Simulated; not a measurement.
Spin–orbit splittings in BiSe

```yaml
crystal:
  lattice:
    - [0.00000, 2.99500, 2.99500]
    - [2.99500, 0.00000, 2.99500]
    - [2.99500, 2.99500, 0.00000]
  atoms:
    - { symbol: Bi, position: [0.00000, 0.00000, 0.00000] }
    - { symbol: Se, position: [0.50000, 0.50000, 0.50000] }
```

Atoms are numbered in the order listed.

The cell comes from COD entry 9008603, which wasn't checked; take it as a given geometry.

Methods: DFT, PBE, all-electron LAPW, scalar-relativistic; DFT, PBE, all-electron LAPW, Dirac equation with spin-orbit coupling.

Sampling and basis: a Γ-centred 8×8×8 k mesh, Fermi–Dirac smearing of 0.01 eV, basis error target 1 meV/atom, no spin polarisation.

Levels between -6 and 4 eV, each run counted from its own valence-band top where it has a gap, else its Fermi level. Scalar levels are listed once for both spins; with the coupling every spinor state is counted. Levels near the edges of the range can cross them.

Problem. At Γ (0.000, 0.000, 0.000) the scalar-relativistic levels are -3.17 (×3), 2.79 (×3). What are they with spin–orbit coupling?

Solution. -3.57 (×2), -2.67 (×4), 1.34 (×2), 3.85 (×4).

Problem. At X (0.500, 0.000, 0.500) the scalar-relativistic levels are -4.73 (×2), 2.35. What are they with spin–orbit coupling?

Solution. -4.81 (×2), -4.20 (×2), 2.64 (×2), 3.17 (×2).

Problem. At W (0.500, 0.250, 0.750) the scalar-relativistic levels are -5.82 (×2), -2.06, -0.07, 3.81 (×2). What are they with spin–orbit coupling?

Solution. -5.83 (×2), -5.43 (×2), -1.80 (×2), -0.03 (×2), 3.93 (×2).

Cost: of two timed runs behind this (inputs of 2 atoms), the shorter took 32 s of wall time and the longer 2.2 min, on one thread of Arm Neoverse V1 (where recorded). Launch command: `dft run input.yaml --threads 1 --pin off --max-ram 2048MiB --backend cpu --events-out ev --progress --plain --runs-dir out`. Some hosts were shared, so the times are rough. The program was a development build.
